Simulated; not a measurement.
**MgRh: how the free axis answers a strain**

MgRh, Pm-3m, a = 3.083 Å. The structure is a COD entry; whether it is the stable form wasn't checked. The program: PBEsol, PAW, 420 eV, Γ-centred 16×16×16 mesh on 2 atoms, Gaussian smearing 0.10 eV; no spin polarisation. Series: uniaxial strain along c, with a, b and atoms relaxed; x is the strain in per cent. y is the change of a in per cent of 3.083 Å.

```
x (%) y (%)
 -4.5   1.63
 -3.0   1.08
 -1.5      ?
  0.0   0.00
  1.5  -0.53
  3.0  -1.06
  4.5  -1.58
```

Q: Fit y = c1 x + c2 x² to the other rows, say what c1 measures, and predict the missing y.

A: Least squares on the rows shown. y = −0.3566 x + 0.001219 x². So −c1 = 0.357 is Poisson's ratio for this pair of axes. At x = -1.5 the fit asked for gives 0.54 %. The run gave 0.55 %, so the fit is 0.01 % too low, a small miss on the scale of the series.

Timing: 7 of the runs behind this (inputs of 2 atoms) took 4.6 to 53 s of wall time each (median 49 s), on one thread of Arm Neoverse V1. The hosts were shared with other jobs. The program was a development build.
